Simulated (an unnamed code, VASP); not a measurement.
## HfC in VASP and in the unnamed code

Contents of INCAR:

```
PREC = Accurate
ENCUT = 520
EDIFF = 1E-8
ISMEAR = -1
SIGMA = 0.05
LREAL = Auto
LASPH = True
NELM = 80
ALGO = Normal
ISIF = 2
LWAVE = False
LCHARG = False
GGA = PE
LEFG = True
NBANDS = 70
```

The input KPOINTS:

```
regular mesh
0
Gamma
  5 5 5
```

POSCAR

```
HfC
1.0
    0.0000000000      4.6342776858      4.6342776858
    4.6342776858      0.0000000000      4.6342776858
    4.6342776858      4.6342776858      0.0000000000
Hf C
8 8
Direct
    0.0000000000      0.0000000000      0.0000000000
    0.0000000000      0.0000000000      0.5000000000
    0.0000000000      0.5000000000      0.0000000000
    0.0000000000      0.5000000000      0.5000000000
    0.5000000000      0.0000000000      0.0000000000
    0.5000000000      0.0000000000      0.5000000000
    0.5000000000      0.5000000000      0.0000000000
    0.5000000000      0.5000000000      0.5000000000
    0.2500000000      0.2500000000      0.2500000000
    0.2500000000      0.2500000000      0.7500000000
    0.2500000000      0.7500000000      0.2500000000
    0.2500000000      0.7500000000      0.7500000000
    0.7500000000      0.2500000000      0.2500000000
    0.7500000000      0.2500000000      0.7500000000
    0.7500000000      0.7500000000      0.2500000000
    0.7500000000      0.7500000000      0.7500000000
```

Input for the unnamed code:

```yaml
crystal:
  lattice:
    - [0.0, 4.6342776858, 4.6342776858]
    - [4.6342776858, 0.0, 4.6342776858]
    - [4.6342776858, 4.6342776858, 0.0]
  atoms:
    - { symbol: Hf, position: [0.0, 0.0, 0.0] }
    - { symbol: Hf, position: [0.0, 0.0, 0.5] }
    - { symbol: Hf, position: [0.0, 0.5, 0.0] }
    - { symbol: Hf, position: [0.0, 0.5, 0.5] }
    - { symbol: Hf, position: [0.5, 0.0, 0.0] }
    - { symbol: Hf, position: [0.5, 0.0, 0.5] }
    - { symbol: Hf, position: [0.5, 0.5, 0.0] }
    - { symbol: Hf, position: [0.5, 0.5, 0.5] }
    - { symbol: C, position: [0.25, 0.25, 0.25] }
    - { symbol: C, position: [0.25, 0.25, 0.75] }
    - { symbol: C, position: [0.25, 0.75, 0.25] }
    - { symbol: C, position: [0.25, 0.75, 0.75] }
    - { symbol: C, position: [0.75, 0.25, 0.25] }
    - { symbol: C, position: [0.75, 0.25, 0.75] }
    - { symbol: C, position: [0.75, 0.75, 0.25] }
    - { symbol: C, position: [0.75, 0.75, 0.75] }
kpoints:
  mp_grid: { grid: [5, 5, 5] }
scf:
  occupations: { method: fermi_dirac, width: 0.05 }
hamiltonian:
  xc: pbe
  pseudopotentials: { kind: paw }
output:
  forces: true
  efg: { quadrupole_moments_barn: { Hf: 3.365 }, contact_densities: true }
  core_levels:
    shells: { C: "1s", Hf: "4f" }
    counted_from: fermi_level
    add_spin: false
```

Alike in both runs: task electric field gradients; functional PBE; k mesh 5 × 5 × 5; occupations fermi-dirac, width 0.05 eV; no spin polarisation.

```csv
,VASP,unnamed code
version,VASP 6.6.1,unnamed code
potentials or method,"VASP PAW PBE potentials, release 64 (Hf_pv, C)","plane-wave PAW, scalar-relativistic"
plane-wave cutoff (eV),520,420
valence electrons in the cell,112,240
```

```csv
,VASP,unnamed code,unnamed code less VASP
Vzz of the field gradient on the site that differs most (V/Å²),0.0,0.0,0.00
```

The two sets of potentials don't hold the same shells in valence. The unnamed code warned: «gradients_without_spin_orbit».

The runs have no spin-orbit coupling, so splittings on Hf are missing.

Time and hardware:

|  | VASP | unnamed code |
| --- | --- | --- |
| wall time | not given | 105 s |
| run on | 1 core | 1 thread |
| processor | Intel Xeon 6975P-C | Arm Neoverse V2 |
| launch command | `mpirun -np 1 vasp_std > vasp.out` | `dft run input.yaml --threads 1 --pin off --max-ram 3072MiB --backend cpu --events-out ev --progress --plain --runs-dir out` |

Each run was timed once on a shared host, so it is rough. A run may also have computed things that aren't shown. The unnamed code was a development build. These times show the scale of the cost.
